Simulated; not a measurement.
Crystal: NbGeSb.

```
Sb Nb Ge
1.0
     3.73531    0.00000    0.00000
     0.00000    3.73531    0.00000
     0.00000    0.00000    8.25800
Sb Nb Ge
2 2 2
Direct
  0.50000 0.00000 0.61358
  0.00000 0.50000 0.38642
  0.50000 0.00000 0.24514
  0.00000 0.50000 0.75486
  0.50000 0.50000 0.00000
  0.00000 0.00000 0.00000
```

The cell comes from a database or a generator and needn't be the stable form of this composition.

```yaml
Program: an electronic-structure code
Task: single point
Functional: PBE
Potentials_or_basis: built-in PAW
Cutoff: "420 eV (not typed: the program's choice for these potentials)"
k_mesh: 7 × 7 × 4
Occupations: fermi-dirac, width 0.05 eV
Spin: no spin polarisation
```

On this cell: pressure 1.3 GPa; largest force 0.055 eV/Å; band gap on the k mesh none (metal or under the smearing width).

The same run follows on a disturbed copy (atoms moved at random, drawn with an rms of 0.05 Å):

```
CELL_PARAMETERS angstrom
3.73531 0.00000 0.00000
0.00000 3.73531 0.00000
0.00000 0.00000 8.25800
ATOMIC_POSITIONS crystal
Sb 0.50905 0.99627 0.60757
Sb 0.00863 0.49460 0.38721
Nb 0.49055 0.99560 0.24238
Nb 0.00826 0.51768 0.75664
Ge 0.48934 0.48335 0.00562
Ge 0.00121 0.00040 0.00112
```

Problem. What changes?

Solution. The energy (extrapolated to zero smearing) moves by +18.2 meV/atom; pressure 1.7 GPa; largest force 0.896 eV/Å; band gap on the k mesh none (metal or under the smearing width).

Forces in eV/Å, atoms in the order of the input:
```
Sb  -0.072  0.435  0.536
Sb  -0.373  0.080 -0.142
Nb   0.544 -0.192  0.686
Nb  -0.145 -0.716 -0.319
Ge   0.395  0.555 -0.528
Ge  -0.350 -0.161 -0.234
```

Stress tensor (GPa, compression positive):
```
 1.35  0.03 -0.01
 0.03  1.79 -0.63
-0.01 -0.63  2.04
```

Time and hardware: of two timed runs behind this (PBE single point; inputs of 6 atoms), the shorter needed 4.3 s of wall time and the longer 22 s, on 2 threads of Arm Neoverse V2. Launch command: `dft run input.yaml --threads 2 --pin off --max-ram 5120MiB --backend cpu --events-out ev --progress --plain --runs-dir out`. The hosts were shared with other jobs. The program was a development build.
